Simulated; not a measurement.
**YN (Fm-3m) under strain**

A 2-atom cell of YN started from a crystallographic database, relaxed with r2SCAN. It is cubic, Fm-3m (No. 225); a = 4.896 Å in the conventional setting, 14.67 Å³ an atom. Y has 6 N at 2.45 Å; N has 6 Y at 2.45 Å.

The axes x, y and z are those of this cell:
```yaml
crystal:
  lattice:
    - [0.00000, 2.44805, 2.44805]
    - [2.44805, 0.00000, 2.44805]
    - [2.44805, 2.44805, 0.00000]
  atoms:
    - { symbol: Y, position: [0.00000, 0.00000, 0.00000] }
    - { symbol: N, position: [0.50000, 0.50000, 0.50000] }
```

Unstrained: r2SCAN gives an indirect gap of 0.582 eV, from Γ to X; the least direct gap is 0.983 eV at X. The HSE06 gap is indirect, 1.094 eV (Γ to X), below the direct gap of 1.561 eV at X. Meshes: r2SCAN 10×10×10, HSE06 6×6×6. Strains are changes of length per length, and xy shears are angles. After each strain the atoms were relaxed again with r2SCAN within the symmetry that the strain leaves, so tilts or polar shifts that break it weren't tested; points keep the names that they have in the unstrained zone. (Simulation; spin polarisation is off.)

Changes of the least gap in eV (an overlap counts as a negative gap):
```tsv
strain	volume change (%)	space group	r2SCAN	HSE06	energy rise, r2SCAN (meV/atom)
uniaxial -2.71 % along z	-2.7	I4/mmm	-0.197	-0.174	12.5
xy shear, engineering strain (angle) +2.31 %	0.0	Immm	-0.058	-0.058	3.2
```

Uniaxial -2.71 % along z, other directions held. HSE06: the gap goes from 1.094 to 0.920 eV (-0.174 eV); with r2SCAN the top three valence levels at Γ, degenerate before, become 1+2 from the top over 137 meV. Stress change with r2SCAN, compression positive: xx +2.48, yy +2.48, zz +10.75 GPa.

Xy shear, engineering strain (angle) +2.31 %. HSE06: the gap goes from 1.094 to 1.036 eV (-0.058 eV); with r2SCAN the top three valence levels at Γ, degenerate before, become 1+1+1 from the top over 104 meV. Stress change with r2SCAN, compression positive: xx +0.03, yy +0.03, zz -0.05, xy -3.04 GPa.

The meshes of the hybrids are coarse, so their gaps aren't converged to the digits shown.

The splittings at Γ are without spin-orbit coupling, which regroups them where it is of like size or larger.

Wall times with 2 atoms in the input: r2SCAN single point (3 runs), 0.92 to 1.5 s each; HSE06 single point (3 runs), 9.9 to 20 s each. They ran on 4 threads of AMD EPYC 9R45 (Zen 5) or Intel Xeon Platinum 8259CL (Skylake/Cascade Lake). Launch command: `dft run input.yaml --threads 4 --pin off --max-ram 5529MiB --backend cpu --events-out ev --progress --plain --runs-dir out`. This isn't a like-for-like benchmark. The hosts were shared with other jobs. The program was a development build.
